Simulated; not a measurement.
# ThS: how the settings move a single-point run

Question: which choices in the input matter for ThS?

Computed with an electronic-structure code (reference: DFT, PBE, PAW with the program's default frozen-core files, scalar-relativistic, unless a step's input says otherwise).

## 1. The system as given

It takes space group Fm-3m (No. 225, cubic). The conventional cell has a = 5.682 Å, b = 5.682 Å, c = 5.682 Å, α = 90.00°, β = 90.00°, γ = 90.00°. Th (site symmetry m-3m) is surrounded by 6 S at 2.84 Å. Around S (site symmetry m-3m) lie 6 Th at 2.84 Å.

Coordinates:

```cif
data_structure
_symmetry_space_group_name_H-M 'Fm-3m'
_symmetry_Int_Tables_number 225
_cell_length_a 5.6820
_cell_length_b 5.6820
_cell_length_c 5.6820
_cell_angle_alpha 90.000
_cell_angle_beta 90.000
_cell_angle_gamma 90.000
_cell_volume 183.44
loop_
_atom_site_label
_atom_site_type_symbol
_atom_site_symmetry_multiplicity
_atom_site_Wyckoff_symbol
_atom_site_fract_x
_atom_site_fract_y
_atom_site_fract_z
_atom_site_occupancy
Th1 Th 4 a 0.00000 0.00000 0.00000 1
S1 S 4 b 0.50000 0.00000 0.00000 1
```

## 2. Baseline

Input file input.yaml:

```yaml
crystal:
  lattice:
    - [0.0, 2.841, 2.841]
    - [2.841, 0.0, 2.841]
    - [2.841, 2.841, 0.0]
  atoms:
    - { symbol: Th, position: [0.0, 0.0, 0.0] }
    - { symbol: S, position: [0.5, 0.5, 0.5] }
kpoints:
  mp_grid: { grid: [7, 7, 7] }
scf:
  occupations: { method: fermi_dirac, width: 0.03 }
hamiltonian:
  xc: pbe
  pseudopotentials: { kind: paw }
output:
  forces: true
  stress: true
  eigenvalues: true
  efg: { contact_densities: true }
basis:
  ecutwfc: 150
```

Command:

```
dft run input.yaml --threads 1 --pin off --max-ram 2048MiB --backend cpu --events-out ev --progress --plain --runs-dir out
```

Excerpt of the output:

```text
[...]
Basis set: ecut = 150 eV, 181 PW (Γ), exchange–correlation on 36×36×36 points (8 copies of the dense FFT grid, shifted against one another)
[...]
k-points: 20 of 343
[...]
SCF iter   1: F=—  HF=-14132.973400 eV  |F-HF|=—  |Δ(HF+E_count)|=         —  Δρ=3.57e-2  dr2=4.93e-1  ethr=1.77e-3  ⟨swp⟩=6.2  Hψ=3127  notcnv=0  defer=1
[...]
preconditioner: auto → none  [insulator: Δε(μ)=0.294 eV  Ē_g=15.728 eV  σ=0.030 eV  W_gap=0.58  n_scr=14 (ndim 8)  ℏωp=21.9 eV  f_vac=0.000  D(μ)=0.31/eV (n_scr^D=0)  ε∞_Penn≈2.9]
SCF iter   2: F=—  HF=-14132.774076 eV  |F-HF|=—  |Δ(HF+E_count)|=   1.99e-1  Δρ=1.47e-2  dr2=4.32e-2  ethr=1.77e-3  ⟨swp⟩=2.4  Hψ=772  notcnv=0  defer=37
[...]
SCF iter   6: F=—  HF=-14132.758141 eV  |F-HF|=—  |Δ(HF+E_count)|=   4.91e-4  Δρ=1.22e-5  dr2=8.54e-8  ethr=5.56e-10  ⟨swp⟩=8.6  Hψ=1595  notcnv=0
SCF iter   7: F=-14132.758141 eV  HF=-14132.758141 eV  |F-HF|=7.82e-11  |Δ(HF+E_count)|=   2.43e-8  Δρ=1.39e-6  dr2=3.55e-10  ethr=4.74e-10  ⟨swp⟩=2.0  Hψ=959  notcnv=0
[...]
SCF converged after 7 iterations
Free energy (F): -14132.758141 eV
[...]
E sigma→0 (E₀):  -14132.757912 eV
[...]
Fermi energy:    16.012064 eV
[...]
  P = ⅓ Tr σ = 3.8899 GPa (38.899 kbar)
[...]
```

Wall time 2.1 s (1 thread of Intel Xeon 6975P-C (Granite Rapids), shared host); peak memory 0.53 GiB.

## 3. Changed: xc rpbe

input.yaml: that of step 2 with these lines changed.

```diff
@@ -13,3 +13,3 @@
 hamiltonian:
-  xc: pbe
+  xc: rpbe
   pseudopotentials: { kind: paw }
```

Command:

```
dft run input.yaml --threads 1 --pin off --max-ram 2048MiB --backend cpu --events-out ev --progress --plain --runs-dir out
```

The log of the run:

```text
Warning: basis.ecutwfc = 150 eV is below the records' recommended 420 eV, and the density's cutoff is lower with it unless basis.ecutrho_ratio is high enough to keep the records' density cutoff: compare with a run at a higher cutoff
Th: output.efg is read without spin–orbit coupling, which moves field gradients at and beside such atoms by some per cent and up to a factor of two; PAW files take it under magnetization.noncollinear and magnetization.spin_orbit
Engine: dft
Pseudopotentials: kind: paw
Pseudopotential: Th, paw, valence charge 12, recommended cutoff 420 eV (normal)
Pseudopotential: S, paw, valence charge 6, recommended cutoff 420 eV (normal)
Functional definition: RPBE
  parameter kappa = 0.804
  parameter beta = 0.06672455060314922
  exchange = rpbe_x(kappa = kappa, mu = beta*pi^2/3)
  correlation = pbe_c(beta = beta)
Crystal: 2 atoms, lattice volume = 45.861 Å³
Basis set: ecut = 150 eV, 181 PW (Γ), exchange–correlation on 36×36×36 points (8 copies of the dense FFT grid, shifted against one another)
Bands: 13, of which v1, the nominal top of the filled ones, is band 9 counted from 1 (8 counted from 0)
Symmetry: 48 space group operations
Space group: Fm-3m (ITA 225), of the structure as read, at distance tolerance 3.6e-5 Å
k-points: 20 of 343
Non-local potential: Th, projectors of the file, l = 0: 3, l = 1: 2, l = 2: 2, l = 3: 3
Non-local potential: S, projectors of the file, l = 0: 2, l = 1: 2, l = 2: 2
PAW form: soft (Blöchl's): semilocal exchange-correlation on the pseudo side does not see the compensation charge
PAW frozen core: Th, regenerated for the run's functional, and the local potential with it (the file was generated under x = pbe(κ = 0.804, μ = 0.2195149727645171), c = pbe(β = 0.06672455060314922))
PAW frozen core: S, regenerated for the run's functional, and the local potential with it (the file was generated under x = pbe(κ = 0.804, μ = 0.2195149727645171), c = pbe(β = 0.06672455060314922))
PAW one-centre angular grid: Th, 590 points (default); XC on 64 Gauss nodes
PAW one-centre angular grid: S, 110 points (default); XC on 64 Gauss nodes
Initial density: superposition of atomic densities (neutral atoms: chi_scale 0, normalization atom), corrected by the library's trained network
Initial wavefunctions: pseudopotential atomic-orbital guess
Functional: x = rpbe, c = pbe(β = 0.06672455060314922)
SCF iter   1: F=—  HF=-14154.457144 eV  |F-HF|=—  |Δ(HF+E_count)|=         —  Δρ=3.58e-2  dr2=4.92e-1  ethr=1.77e-3  ⟨swp⟩=6.2  Hψ=3130  notcnv=0
automatic band count: the SCF goes on with 17 bands, as 13 were too few: the levels above may hold too much charge
preconditioner: auto → none  [insulator: Δε(μ)=0.287 eV  Ē_g=15.744 eV  σ=0.030 eV  W_gap=0.57  n_scr=14 (ndim 8)  ℏωp=21.9 eV  f_vac=0.000  D(μ)=0.31/eV (n_scr^D=0)  ε∞_Penn≈2.9]
SCF iter   2: F=—  HF=-14154.268187 eV  |F-HF|=—  |Δ(HF+E_count)|=   1.89e-1  Δρ=1.48e-2  dr2=4.37e-2  ethr=1.77e-3  ⟨swp⟩=2.4  Hψ=772  notcnv=0  defer=37
SCF iter   3: F=—  HF=-14154.257452 eV  |F-HF|=—  |Δ(HF+E_count)|=   1.07e-2  Δρ=4.78e-3  dr2=6.83e-3  ethr=2.43e-4  ⟨swp⟩=2.0  Hψ=521  notcnv=0  defer=37
SCF iter   4: F=—  HF=-14154.256236 eV  |F-HF|=—  |Δ(HF+E_count)|=   1.22e-3  Δρ=1.33e-3  dr2=2.09e-4  ethr=3.79e-5  ⟨swp⟩=2.1  Hψ=515  notcnv=0  defer=37
SCF iter   5: F=—  HF=-14154.256332 eV  |F-HF|=—  |Δ(HF+E_count)|=   9.62e-5  Δρ=9.75e-5  dr2=2.54e-6  ethr=1.16e-6  ⟨swp⟩=2.6  Hψ=478  notcnv=0  defer=37
SCF iter   6: F=—  HF=-14154.255597 eV  |F-HF|=—  |Δ(HF+E_count)|=   7.35e-4  Δρ=1.41e-5  dr2=1.19e-7  ethr=1.41e-8  ⟨swp⟩=2.0  Hψ=425  notcnv=0  defer=37
SCF iter   7: F=-14154.255597 eV  HF=-14154.255597 eV  |F-HF|=1.78e-10  |Δ(HF+E_count)|=   2.83e-8  Δρ=2.43e-6  dr2=1.28e-9  ethr=5.56e-10  ⟨swp⟩=8.0  Hψ=1221  notcnv=0
SCF 1 converged in 7 iterations: F = -14154.255597 eV  dr2 = 1.28e-9
SCF converged after 7 iterations
Free energy (F): -14154.255597 eV
Harris-Foulkes:  -14154.255597 eV  (|F-HF|=1.78e-10)
Internal energy: -14154.255136 eV  (E = F + TS)
E sigma→0 (E₀):  -14154.255367 eV
Entropy (-TS):   -0.000461 eV (-0.231 meV/atom)
Fermi energy:    16.093782 eV
--- Per-component energies (eV) ---
  E_band       = 25.243658
  E_kinetic    = 331.207815
  E_local      = -362.902972  (includes V_loc(G=0)·N_el)
  E_nonlocal   = 186.579079
  E_hartree    = 94.071787
  E_xc         = -492.001578
  E_vxc        = -271.081559  (∫ρ·V_xc dr)
  E_paw        = -12666.565958  (= ΣΔE_a)
  E_vpaw       = -46.702846  (= ΣTr[D̂ρ^β])
  E_aug_tail   = 0.000318  (compensation charges beyond the density's cutoff)
  E_ewald      = -1244.569201
  E_core_change = -0.074426  (= ΣΔE_core)
  E_smearing   = -0.000461  (= −TS)
  E_closure    = 0.000000  (closes the sum)
  Σ components = -14154.255597   (vs F -14154.255597, Δ=0.00e0)
--- Forces (eV/Å), atoms counted from 1 ---
  atom   1  Th     0.00000000     0.00000000     0.00000000
  atom   2  S      0.00000000    -0.00000000    -0.00000000
  max |Σ_I F_I| component: 3.16e-30 eV/Å
--- Stress (GPa, compression-positive) ---
        5.822156      -0.000000      -0.000000
       -0.000000       5.822156      -0.000000
       -0.000000      -0.000000       5.822156
  P = ⅓ Tr σ = 5.8222 GPa (58.222 kbar)
--- PAW observables at the nuclei: V_zz in 10²¹ V/m², potentials from the cell's mean, atoms counted from 1 ---
  atom   1  Th V_zz =    +0.000000   η = 0.0000   by run symmetry: forbidden
            electrostatic potential = -20421.625061 V   contact ρ = 31096595.012064 e/Å³
  atom   2  S  V_zz =    +0.000000   η = 0.0000   by run symmetry: forbidden
            electrostatic potential = -1642.135510 V   contact ρ = 19781.529106 e/Å³
--- Band table (eV; the first three rows and the last of 20) ---
  k-point 0: bands = ["-24.2843", "-2.9483", "-2.9483", "-2.9483", "0.7700", "11.6040", "11.6040", "11.6040", "14.7819", "14.7819", "14.7819", "16.0432", "16.0432", "16.4216", "19.1316", "26.9479", "26.9479"]
  k-point 1: bands = ["-24.2029", "-3.3142", "-2.9637", "-2.9637", "1.2310", "10.7658", "11.0640", "11.0640", "14.8793", "15.2044", "15.2044", "17.0594", "17.0594", "17.4901", "20.2079", "26.1349", "26.2106"]
  k-point 2: bands = ["-24.2906", "-3.9835", "-3.0006", "-3.0006", "2.0544", "9.4170", "10.2243", "10.2243", "15.3897", "16.3183", "16.3183", "19.1734", "19.1734", "19.3142", "22.1340", "23.0974", "23.0974"]
  k-point 19: bands = ["-24.4763", "-3.7927", "-3.6781", "-3.3471", "1.6751", "9.6705", "10.8960", "11.2208", "15.0072", "16.2256", "18.9958", "19.5483", "19.6230", "21.9244", "22.1808", "23.0723", "23.7726"]
```

Run time: 2.2 s. Hardware: 1 thread of Intel Xeon 6975P-C (Granite Rapids), shared host; peak memory 0.54 GiB.

Total energies don't compare across a change of functional; the pressure goes from 3.9 to 5.8 GPa. The cutoff is far under what these potentials recommend, so these values carry a basis error that can be large.

## 4. All runs together

```tsv
run	ending	energy change	pressure (GPa)	gap (eV)	force (eV/Å)	cycles	time
reference	converged	-	3.9	0.00	0.00	7	2.1 s
1: xc rpbe	converged	not comparable	5.8	0.00	0.00	7	2.2 s
```

Residual by cycle in the longest SCF loop of each run; runs are numbered as in the table. The quantity is the density residual dr2, in eV.

```tsv
cycle	reference	run 1
1	0.493	0.492
2	0.0432	0.0437
3	0.00699	0.00683
4	2.0e-4	2.1e-4
5	2.0e-6	2.5e-6
6	8.5e-8	1.2e-7
7	3.6e-10	1.3e-9
```

A change of functional puts the total energy on another scale; the pressure goes from 3.9 to 5.8 GPa. The cutoff is far under what these potentials recommend, so these values carry a basis error that can be large.
